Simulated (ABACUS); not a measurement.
Crystal: SiO2.

```xyz
9
Lattice="3.9756 2.2953 2.6165 -3.9756 2.2953 2.6165 0.0000 -4.5906 2.6165" Properties=species:S:1:pos:R:3 pbc="T T T"
Si   -0.8574   -1.4851    3.9248
Si   -0.8574    1.4851    3.9248
Si    1.7148    0.0000    3.9248
O    -1.3237    2.2953    2.6165
O     2.6496   -0.0013    2.6165
O    -1.3259   -2.2940    2.6165
O     0.7574    1.3118    3.9248
O     0.7574   -1.3118    3.9248
O    -1.5148    0.0000    3.9248
```

The cell comes from a database or a generator and needn't be the stable form of this composition.

```yaml
Program: ABACUS 3.10.1
Task: relaxation of cell and atoms
Functional: PBE
Dispersion: D3(BJ)+ABC
Potentials_or_basis: PseudoDojo NC SR 0.4.1 PBE standard
Cutoff: 1361 eV
Density_cutoff: 5442 eV
Basis: DZP LCAO (the cutoffs set its grid)
k_mesh: 4 × 4 × 4
Occupations: fermi-dirac, width 0.05 eV
Spin: no spin polarisation
```

At the start: pressure 6.2 GPa; volume 15.92 Å³/atom.

**Question.** Where does the relaxation end?

**Answer.** Over 36 steps the energy falls by 22.1 meV/atom and the volume is 15.93 Å³/atom (+0.1 %); space group R32 (No. 155, to 0.05 Å).

The path:
| step | energy change (eV) | largest force (eV/Å) | pressure (GPa) | volume (Å³) |
| --- | --- | --- | --- | --- |
| 1 | 0.0000 | 1.0458 | 6.20 | 143.26 |
| 2 | 0.1598 | 0.8838 | -8.56 | 156.90 |
| 3 | -0.1591 | 0.1935 | -0.70 | 148.67 |
| 4 | -0.1591 | 0.1935 | -0.70 | 148.67 |
| 5 | -0.1689 | 0.2372 | -0.63 | 147.83 |
| 6 | -0.1690 | 0.2647 | -0.63 | 147.77 |
| 7 | -0.1756 | 0.1672 | -0.29 | 147.01 |
| 8 | -0.1786 | 0.1900 | 0.14 | 146.03 |
| 9 | -0.1820 | 0.1679 | 0.13 | 145.78 |
| 10 | -0.1903 | 0.1050 | 0.07 | 145.04 |
| 11 | -0.1916 | 0.0624 | -0.08 | 145.21 |
| 12 | -0.1923 | 0.0698 | -0.27 | 145.43 |
| 13 | -0.1931 | 0.0565 | -0.16 | 145.25 |
| 14 | -0.1933 | 0.1206 | -0.06 | 145.09 |
| 15 | -0.1942 | 0.0968 | 0.01 | 144.87 |
| 16 | -0.1962 | 0.1063 | 0.23 | 144.19 |
| 17 | -0.1974 | 0.0545 | -0.11 | 144.32 |
| 18 | -0.1974 | 0.0609 | -0.21 | 144.36 |
| 19 | -0.1979 | 0.0251 | -0.24 | 144.24 |
| 20 | -0.1980 | 0.0998 | -0.29 | 144.07 |
| 21 | -0.1984 | 0.0524 | -0.19 | 143.97 |
| 22 | -0.1985 | 0.0325 | -0.06 | 143.84 |
| 23 | -0.1986 | 0.0318 | -0.02 | 143.80 |
| 24 | -0.1987 | 0.0299 | 0.08 | 143.67 |
| 25 | -0.1988 | 0.0266 | 0.06 | 143.65 |
| 26 | -0.1991 | 0.0297 | -0.02 | 143.58 |
| 27 | -0.1992 | 0.0153 | -0.04 | 143.56 |
| 28 | -0.1992 | 0.0190 | -0.07 | 143.53 |
| 29 | -0.1992 | 0.0150 | -0.07 | 143.52 |
| 30 | -0.1992 | 0.0105 | -0.06 | 143.48 |
| 31 | -0.1992 | 0.0105 | -0.05 | 143.48 |
| 32 | -0.1992 | 0.0104 | -0.02 | 143.45 |
| 33 | -0.1993 | 0.0106 | -0.02 | 143.44 |
| 34 | -0.1993 | 0.0111 | -0.02 | 143.42 |
| 35 | -0.1993 | 0.0104 | -0.02 | 143.42 |
| 36 | -0.1993 | 0.0098 | -0.02 | 143.39 |

Final structure:
```yaml
crystal:
  lattice:
    - [3.95451, 2.28314, 2.64700]
    - [-3.95451, 2.28314, 2.64700]
    - [0.00000, -4.56627, 2.64700]
  atoms:
    - { symbol: Si, position: [0.28246, 0.50000, 0.71754] }
    - { symbol: Si, position: [0.50000, 0.71754, 0.28246] }
    - { symbol: Si, position: [0.71754, 0.28246, 0.50000] }
    - { symbol: O, position: [0.32235, 0.67765, 0.00000] }
    - { symbol: O, position: [0.67765, 0.00000, 0.32235] }
    - { symbol: O, position: [0.00000, 0.32235, 0.67765] }
    - { symbol: O, position: [0.69825, 0.50000, 0.30175] }
    - { symbol: O, position: [0.50000, 0.30175, 0.69825] }
    - { symbol: O, position: [0.30175, 0.69825, 0.50000] }
```

Caveat: the atomic orbitals were generated for these runs and aren't a published set; the basis of atomic orbitals isn't converged, which shifts pressures, moduli and gaps.

Run time: the ABACUS run behind this (9 atoms in its input) took 3.5 min (wall time) on 4 MPI ranks of Intel Xeon 6975P-C (Granite Rapids). Command: `OMP_NUM_THREADS=1 mpirun -np 4 abacus > log`. The host was shared with other jobs, which can slow a run.
